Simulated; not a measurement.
Geometry optimisation: input, command and trajectory.

```yaml
crystal:
  lattice:
    - [-5.6276864026, -2.8138432013, -2.8138432013]
    - [-2.8138432013, -5.6276864026, 2.8138432013]
    - [-5.6276864026, 2.8138432013, 2.8138432013]
  atoms:
    - { symbol: Al, position: [0.5416666667, 0.6666666667, 0.375] }
    - { symbol: Al, position: [0.2083333333, 0.3333333333, 0.375] }
    - { symbol: Al, position: [0.875, 0.0, 0.375] }
    - { symbol: Al, position: [0.7083333333, 0.3333333333, 0.875] }
    - { symbol: Al, position: [0.375, 0.0, 0.875] }
    - { symbol: Al, position: [0.0416666667, 0.6666666667, 0.875] }
    - { symbol: P, position: [0.3333333333, 0.3333333333, 0.0] }
    - { symbol: P, position: [1.0, 0.0, 0.0] }
    - { symbol: P, position: [0.6666666667, 0.6666666667, 0.0] }
    - { symbol: P, position: [0.5, 1.0, 0.5] }
    - { symbol: Sb, position: [0.1666666667, 0.6666666667, 0.5] }
    - { symbol: P, position: [0.8333333333, 0.3333333333, 0.5] }
basis:
  ecutwfc: 420
kpoints:
  mp_grid: { grid: [6, 6, 4] }
hamiltonian:
  xc: pbe
scf:
  occupations: { method: gaussian, width: 0.02 }
output:
  forces: true
  stress: true
  eigenvalues: true
relax:
  adjacent_minimum: "off"
  f_tol: 0.015
  max_steps: 60
  cell: { stress_tol: 0.15 }
```

```bash
dft run input.yaml --threads 2 --pin off --max-ram 5120MiB --backend cpu --events-out ev --progress --plain --runs-dir out
```

These are results of DFT PBE, scalar-relativistic, plane waves, PAW, not measurements.

Of 5 frames 4 are shown, positions in Å and forces in eV/Å; the SCF threshold varies from step to step. Steps run on the plane waves of an earlier cell, with a Pulay correction in the pressure. The basis is chosen afresh for the last frame, the zero of the energies, and at times for earlier ones too; energy and pressure step there, also at an unchanged geometry.

```xyz
12
Lattice="-5.6277 -2.8138 -2.8138 -2.8138 -5.6277 2.8138 -5.6277 2.8138 2.8138" Properties=species:S:1:pos:R:3:forces:R:3 pbc="T T T" step=1 free_energy_over_end_meV_per_atom=69.81 pressure_GPa=0.82
Al   -7.0346   -4.2208    1.4069   -1.4480   -1.4306   -1.4306
Al   -4.2208   -1.4069    1.4069    1.4289    1.4615   -1.4390
Al   -7.0346   -1.4069   -1.4069    1.4289   -1.4390    1.4615
Al   -9.8485   -1.4069    1.4069    0.0015   -0.0049   -0.0187
Al   -7.0346    1.4069    1.4069    0.0015   -0.0187   -0.0049
Al   -7.0346   -1.4069    4.2208   -1.4092    1.4301    1.4301
P    -2.8138   -2.8138    0.0000   -0.0013    0.0620   -0.0206
P    -5.6277   -2.8138   -2.8138   -0.0013   -0.0206    0.0620
P    -5.6277   -5.6277    0.0000   -0.0420    0.0014    0.0014
P    -8.4415   -5.6277    2.8138    0.0227   -0.0160   -0.0234
Sb   -5.6277   -2.8138    2.8138   -0.0041   -0.0017   -0.0017
P    -8.4415   -2.8138    0.0000    0.0227   -0.0234   -0.0160
12
Lattice="-5.6439 -2.8223 -2.8223 -2.8219 -5.6444 2.8221 -5.6440 2.8225 2.8225" Properties=species:S:1:pos:R:3:forces:R:3 pbc="T T T" step=2 free_energy_over_end_meV_per_atom=2.04 pressure_GPa=-1.00
Al   -7.1580   -4.3402    1.3041   -0.0106    0.0983    0.0983
Al   -4.1270   -1.3008    1.2993   -0.1162    0.1511    0.0131
Al   -6.9489   -1.5229   -1.3009   -0.1162    0.0131    0.1511
Al   -9.8685   -1.4198    1.4216   -0.0041   -0.0262   -0.1073
Al   -7.0465    1.4217    1.4025   -0.0041   -0.1073   -0.0262
Al   -7.1804   -1.3041    4.3403    0.1838   -0.0920   -0.0920
P    -2.8189   -2.7963   -0.0449   -0.0003    0.0842    0.0838
P    -5.6408   -2.8672   -2.7964   -0.0003    0.0838    0.0842
P    -5.6279   -5.6482   -0.0039   -0.1550    0.0243    0.0243
P    -8.4765   -5.6317    2.8287    0.1244   -0.0714   -0.1283
Sb   -5.6452   -2.8185    2.8258   -0.0258   -0.0296   -0.0296
P    -8.4765   -2.8156    0.0126    0.1244   -0.1283   -0.0714
12
Lattice="-5.6199 -2.8140 -2.8140 -2.8099 -5.6284 2.8144 -5.6173 2.8114 2.8114" Properties=species:S:1:pos:R:3:forces:R:3 pbc="T T T" step=3 free_energy_over_end_meV_per_atom=0.11 pressure_GPa=-0.16
Al   -7.1266   -4.3232    1.3053    0.0268    0.0183    0.0183
Al   -4.1168   -1.2827    1.2926   -0.0241    0.0359   -0.0173
Al   -6.9268   -1.5215   -1.2826   -0.0241   -0.0173    0.0359
Al   -9.8244   -1.4201    1.4101   -0.0161    0.0167   -0.0314
Al   -7.0145    1.4100    1.3940   -0.0161   -0.0314    0.0167
Al   -7.1341   -1.3125    4.3161    0.0629   -0.0333   -0.0333
P    -2.8093   -2.7829   -0.0369    0.0095    0.0117    0.0177
P    -5.6193   -2.8510   -2.7828    0.0095    0.0177    0.0117
P    -5.6127   -5.6308   -0.0022   -0.0405    0.0025    0.0025
P    -8.4362   -5.6168    2.8094    0.0304   -0.0082   -0.0274
Sb   -5.6078   -2.8193    2.8093   -0.0487    0.0145    0.0145
P    -8.4362   -2.8192    0.0118    0.0304   -0.0274   -0.0082
12
Lattice="-5.6137 -2.8120 -2.8120 -2.8068 -5.6218 2.8098 -5.6144 2.8127 2.8127" Properties=species:S:1:pos:R:3:forces:R:3 pbc="T T T" step=5 free_energy_over_end_meV_per_atom=0.00 pressure_GPa=0.03
Al   -7.1149   -4.3160    1.3050    0.0073    0.0009    0.0009
Al   -4.1160   -1.2763    1.2899   -0.0009    0.0066   -0.0069
Al   -6.9229   -1.5213   -1.2770   -0.0009   -0.0069    0.0066
Al   -9.8174   -1.4140    1.4075   -0.0029    0.0078   -0.0052
Al   -7.0106    1.4082    1.3972   -0.0029   -0.0052    0.0078
Al   -7.1235   -1.3091    4.3120    0.0018   -0.0022   -0.0022
P    -2.8074   -2.7799   -0.0345    0.0015   -0.0036    0.0006
P    -5.6142   -2.8457   -2.7806    0.0015    0.0006   -0.0036
P    -5.6080   -5.6248   -0.0037   -0.0005    0.0012    0.0012
P    -8.4277   -5.6075    2.8026   -0.0012    0.0022   -0.0004
Sb   -5.6047   -2.8122    2.8089   -0.0014   -0.0013   -0.0013
P    -8.4277   -2.8185    0.0136   -0.0012   -0.0004    0.0022
```

Time: 120 s on 2 threads of Arm Neoverse V2 (shared host), peak memory 0.74 GiB.